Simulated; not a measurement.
**BeCo: frozen-core PAW against all-electron methods**

```yaml
crystal:
  lattice:
    - [2.61913, 0.00000, 0.00000]
    - [0.00000, 2.61913, 0.00000]
    - [0.00000, 0.00000, 2.57994]
  atoms:
    - { symbol: Be, position: [0.00000, 0.00000, 0.00000] }
    - { symbol: Co, position: [0.50000, 0.50000, 0.50000] }
```

Atoms are numbered in the order listed.

The cell comes from COD entry 9008806, which wasn't checked; take it as a given geometry. The listed cell was then made from it by scaling, straining or moving an atom.

Other magnetic orders may lie lower; this is the state that the run reached.

Levels of theory: DFT, PBE, PAW with the program's default frozen-core files, scalar-relativistic; DFT, PBE, all-electron PAW with datasets made for the crystal, scalar-relativistic; DFT, PBE, all-electron LAPW, scalar-relativistic.

For PAW: a Γ-centred 14×14×14 k mesh, Fermi–Dirac smearing of 0.05 eV, cutoff 420 eV, spin-polarised from start moments Co2 2 μB. The crystal-made all-electron datasets (AE datasets) take a cutoff of 300 eV at this cell. LAPW targets a basis error of 0.5 meV/atom. The runs share mesh, smearing and spin set-up. Plane-wave (PAW) pressures include the program's estimate of the Pulay term.

Stress and pressure are positive in compression.

The change that made this cell: z strained by -1 % at fixed volume.

```tsv
quantity	PAW	AE datasets	LAPW
pressure (GPa)	-2.91	-2.97	-2.97
stress xx (GPa)	-3.76	-3.81	-3.82
stress zz (GPa)	-1.20	-1.27	-1.28
moment of the cell (μB)	0.381	0.381	0.381
```

PAW's pressure differs from the LAPW value by +0.06 GPa. Datasets made for the crystal and LAPW share parts of one code, so their agreement isn't an independent check.

Time and hardware: 3 timed runs behind this (inputs of 2 atoms) needed 17 to 80 s of wall time each, on one thread (processor not recorded). The program was a development build.
